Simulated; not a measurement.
**Run times of several calculations on GaN with carbon replacing Ga**

GaN with carbon replacing Ga, cell charge +1. Cell: 48 atoms, space group P1, a = 6.360 Å, b = 9.540 Å, c = 10.332 Å, α = 90.00°, β = 90.00°, γ = 120.00°.

All runs are DFT with the program on 4 threads of Arm Neoverse V1 (aarch64; 8 cores open to the job, memory cap 8.0 GiB, no GPU), a shared host.

Q: Rank the runs by wall time, shortest first.
A. single point at relaxed positions, r2SCAN, 500 eV, 4×3×2 k-points, smearing 0.01 eV
B. relaxation of the ions, PBE, 420 eV, 4×3×2 k-points, smearing 0.01 eV
C. single point, PBE, 420 eV, 4×3×2 k-points, smearing 0.01 eV

A: C (2.1 min, 3.5 GiB), A (4.1 min, 5.1 GiB), B (10 min, 4.1 GiB).
